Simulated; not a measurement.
Input and command of a calculation (plane waves; scalar-relativistic PAW potentials unless the input names others):

```yaml
crystal:
  lattice:
    - [-0.0121998236, 2.1951475371, 2.1818386386]
    - [2.1676646617, -0.0047024775, 2.1743412924]
    - [2.1694391815, 2.1894247107, -0.0064769973]
  atoms:
    - { symbol: Cd, position: [0.0, 0.0, 0.0] }
basis:
  ecutwfc: 420
kpoints:
  mp_grid: { grid: [14, 14, 14] }
hamiltonian:
  xc: pbesol
scf:
  occupations: { method: gaussian, width: 0.1 }
  max_iter: 50
output:
  forces: true
  eigenvalues: true
  stress: true
magnetization:
  spin_polarized: 2.5
```

```bash
dft run input.yaml --threads 1 --pin off --max-ram 1331MiB --backend cpu --events-out ev --progress --plain --runs-dir out
```

Question: What is wrong with this input?

Answer: The program refuses it, because of a value of the wrong type (magnetization.spin_polarized: not typed → 2.5). Without that key it is accepted.

Abridged log:
```
Error: YAML parse error: error: line 22 column 19: invalid boolean (strict mode expects true/false)
  --> <input>:22:19
   |
20 |   stress: true
21 | magnetization:
22 |   spin_polarized: 2.5
   |                   ^ invalid boolean (strict mode expects true/false)
```